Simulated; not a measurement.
Wanted: the native input for a run.

```
Task                : elastic constants
Functional          : PBEsol
Potentials or basis : built-in PAW
Cutoff              : 420 eV (not typed: the program's choice for these potentials)
k mesh              : 6 × 6 × 6
Occupations         : fermi-dirac, width 0.05 eV
Spin                : no spin polarisation
Atoms under strain  : clamped
```

Crystal: Cu3Pd.

```
Pd Cu
1.0
     3.69700    0.00000    0.00000
     0.00000    3.69700    0.00000
     0.00000    0.00000    3.65900
Pd Cu
1 3
Direct
  0.00000 0.00000 0.00000
  0.50000 0.50000 0.00000
  0.50000 0.00000 0.50000
  0.00000 0.50000 0.50000
```

One way to write it, as run:

input.yaml

```yaml
crystal:
  lattice:
    - [3.697, 0.0, 0.0]
    - [0.0, 3.697, 0.0]
    - [0.0, 0.0, 3.659]
  atoms:
    - { symbol: Pd, position: [0.0, 0.0, 0.0] }
    - { symbol: Cu, position: [0.5, 0.5, 0.0] }
    - { symbol: Cu, position: [0.5, 0.0, 0.5] }
    - { symbol: Cu, position: [0.0, 0.5, 0.5] }
hamiltonian:
  xc: pbesol
  pseudopotentials: { kind: paw }
kpoints:
  mp_grid: { grid: [6, 6, 6] }
scf:
  occupations: { method: fermi_dirac, width: 0.05 }
output:
  forces: true
  stress: true
elastic:
  mode: clamped_ion
  stencil: two_point
```

Potentials or basis: built-in PAW.

Run with:

```bash
$ dft run input.yaml --threads 2 --pin off --max-ram 5632MiB --backend cpu --events-out ev --progress --plain --runs-dir out
```

Results of the run:

* Pressure: -4.3 GPa
* Band gap on the k mesh: none (metal or under the smearing width)
* Voigt bulk modulus: 155 GPa

Caveat: the cell is more than 3 GPa from zero pressure, which shifts response properties; elastic constants of metals need much finer meshes, so these are rough; the PAW data sets come from PBE, with cores solved anew for the run's functional, which leaves a small shift of forces and pressure.

It took 72 s on 2 threads of AMD EPYC 7571 (shared host), peak memory 0.53 GiB.
